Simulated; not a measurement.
AgAu, 2 atoms in the cell. The typed cell holds 2 atoms: a = 2.935 Å, b = 2.935 Å, c = 4.697 Å, α = 90.00°, β = 90.00°, γ = 120.00°. The cell comes from a database or a generator and needn't be the stable form of this composition. The cell isn't the ideal one: atoms moved at random, drawn with an rms of 0.05 Å.

* Program: an electronic-structure code
* Task: single point
* Functional: PBEsol
* Potentials or basis: all-electron LAPW, scalar-relativistic
* Cutoff: 255 eV (chosen from the basis error)
* Basis error allowed: 0.001 eV/atom
* k mesh: 10 × 10 × 6
* Occupations: fermi-dirac, width 0.05 eV
* Spin: no spin polarisation

Potentials or basis: all-electron LAPW, scalar-relativistic.

Launch:

```sh
$ dft run input.yaml --threads 1 --pin off --max-ram 3072MiB --backend cpu --events-out ev --progress --plain --runs-dir out
```

Hardware: 1 thread of Arm Neoverse V2, on a shared host.

Task: How long does it take, and how much memory?

Result: Wall time 3.6 min on 1 thread of Arm Neoverse V2, on a shared host, peak memory 0.94 GiB. Counts: scf iterations 12, plane waves 313, k points 304, bands 38.
